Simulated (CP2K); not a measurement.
The system is TlI.

```xyz
2
Lattice="4.1980 0.0000 0.0000 0.0000 4.1980 0.0000 0.0000 0.0000 4.1980" Properties=species:S:1:pos:R:3 pbc="T T T"
Tl    0.0000    0.0000    0.0000
I     2.0990    2.0990    2.0990
```

Base run:

| Item | Value |
| --- | --- |
| Program | CP2K 2026.2 |
| Functional | PBEsol |
| Potentials or basis | POTENTIAL_UZH Tl GTH-PBE-q13, I GTH-PBE-q7; TZVP-MOLOPT-PBE-GTH basis |
| Density cutoff | 6123 eV |
| k mesh | 6 × 6 × 6 |
| Occupations | fermi-dirac, width 0.0259 eV |
| Spin | no spin polarisation |

Its results: band gap on the k mesh 1.43 eV, indirect (least direct gap 1.77 eV).

Task: The run is repeated on the same cell with these changes: functional from PBEsol to TB-mBJ; density cutoff from 6123 eV to 9184 eV; cutoff of the grids from 450 Ry to 675 Ry. What comes out?

Result: Band gap on the k mesh 1.64 eV, indirect (least direct gap 2.08 eV).

Caveats: spin-orbit coupling is left out, which as a rule narrows the gap of such compounds by several tenths of an eV; the basis of atomic orbitals isn't converged, which shifts pressures, moduli and gaps; this is a model potential without an energy functional, so only levels have meaning (some runs).

Wall time of the runs with 2 atoms in the input: PBEsol band structure, 23 s; TB-mBJ band structure, 85 s. They ran on one thread of Intel Xeon Platinum 8488C (Sapphire Rapids). Launch command: `OMP_NUM_THREADS=1 cp2k.psmp -i tli_bands.inp -o tli_bands.out`. Each time covers all that its run computed. The hosts were shared, so the times are rough.
